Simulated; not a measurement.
# Ti3In: the cost of one run

Method: DFT PBE, scalar-relativistic, plane waves, PAW.

1 further run of the same task is left out (it didn't finish).

### Step 1. The structure to begin with

The structure is cubic, space group Fm-3m (No. 225). Conventional cell: a = 6.642 Å, b = 6.642 Å, c = 6.642 Å, α = 90.00°, β = 90.00°, γ = 90.00°. Ti (site symmetry -43m) is surrounded by 4 Ti at 2.88 Å and 4 In at 2.88 Å. Around Ti (site symmetry m-3m) lie 8 Ti at 2.88 Å. In (site symmetry m-3m) is surrounded by 8 Ti at 2.88 Å.

As a file:

```cif
data_structure
_symmetry_space_group_name_H-M 'P 1'
_symmetry_Int_Tables_number 1
_cell_length_a 4.6967
_cell_length_b 4.6967
_cell_length_c 4.6967
_cell_angle_alpha 60.000
_cell_angle_beta 60.000
_cell_angle_gamma 60.000
_cell_volume 73.26
loop_
_atom_site_label
_atom_site_type_symbol
_atom_site_fract_x
_atom_site_fract_y
_atom_site_fract_z
_atom_site_occupancy
Ti1 Ti 0.75000 0.75000 0.75000 1
Ti2 Ti 0.00000 0.00000 0.00000 1
Ti3 Ti 0.25000 0.25000 0.25000 1
In1 In 0.50000 0.50000 0.50000 1
```

The start is a polymorph listed in a database, not an invented cell.

### Step 2. A first look at the guess

input.yaml

```yaml
crystal:
  lattice:
    - [0.0, 3.32105803, 3.32105803]
    - [3.32105803, 0.0, 3.32105803]
    - [3.32105803, 3.32105803, 0.0]
  atoms:
    - { symbol: Ti, position: [0.75, 0.75, 0.75] }
    - { symbol: Ti, position: [0.0, 0.0, 0.0] }
    - { symbol: Ti, position: [0.25, 0.25, 0.25] }
    - { symbol: In, position: [0.5, 0.5, 0.5] }
basis:
  ecutwfc: 420
kpoints:
  mp_grid: { grid: [4, 4, 4] }
hamiltonian:
  xc: pbe
scf:
  occupations: { method: gaussian, width: 0.1 }
  lower_state_search: "off"
output:
  forces: true
  stress: true
  eigenvalues: true
```

On the command line:

```sh
dft run input.yaml --threads 1 --pin off --max-ram 2560MiB --backend cpu --events-out ev --progress --plain --runs-dir out
```

Q: Estimate wall time and peak memory on 1 thread of Arm Neoverse V2, shared host.

About 1.2 s, with a peak of 0.32 GiB.
